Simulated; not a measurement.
**Al₃Cu: do energies and stresses tell the same story?**

The calculation used DFT PBE, scalar-relativistic, plane waves, PAW.

Plane waves to 420 eV, a k mesh through Γ of 16×16×6 on the computed 4-atom cell and Gaussian smearing (0.10 eV); no spin polarisation.

Relaxed cell: P4/mmm, a = 2.803 Å, b = 2.803 Å, c = 7.676 Å, α = 90.00°, β = 90.00°, γ = 90.00°, 4 atoms in the primitive cell. Whether it is the stable form of this composition wasn't checked.

Energies at zero smearing and pressures from the stress tensor, at volumes with shape and atoms relaxed:
| V (Å³/atom) | E − E(first) (meV/atom) | P (GPa) |
| --- | --- | --- |
| 13.267 | 0.00 | 15.87 |
| 13.720 | -37.57 | 10.87 |
| 14.172 | -62.10 | 6.63 |
| 14.624 | -75.60 | 3.05 |
| 15.077 | -79.77 | 0.02 |
| 15.529 | -76.08 | -2.54 |
| 15.981 | -65.75 | -4.68 |
| 16.584 | -43.50 | -7.00 |

Q: Check P = −dE/dV between neighbouring volumes, and get the bulk modulus from the pressures alone.

A: With 1 eV/Å³ = 160.2 GPa:
```csv
middle V (Å³/atom),−ΔE/ΔV (GPa),mean P (GPa)
13.494,13.308,13.372
13.946,8.689,8.750
14.398,4.782,4.839
14.850,1.477,1.532
15.303,-1.307,-1.260
15.755,-3.658,-3.609
16.283,-5.910,-5.841
```

The two differ by 0.07 GPa at most. The mean of two end pressures misses the average over a step by about ΔV² P″/12, up to 0.07 GPa here; with that taken off 0.02 GPa remains. Around V = 15.077 Å³/atom, the two neighbours give B = −V ΔP/ΔV = 15.077 × 5.58 / 0.905 = 93.1 GPa, against B0 = 92.4 GPa from the Birch–Murnaghan fit of the energies.

Wall time of the runs with 4 atoms in the input, where recorded: PBE fixed-volume relaxation (7 runs), 19 to 23 s each on one thread of Intel Xeon 6975P-C (Granite Rapids); PBE cell relaxation, 27 s on 2 threads of Arm Neoverse V1; PBE single point, 36 s on one thread of Intel Xeon 6975P-C (Granite Rapids). The times give a sense of scale, and aren't a controlled comparison. The hosts were shared with other jobs. The program was a development build.
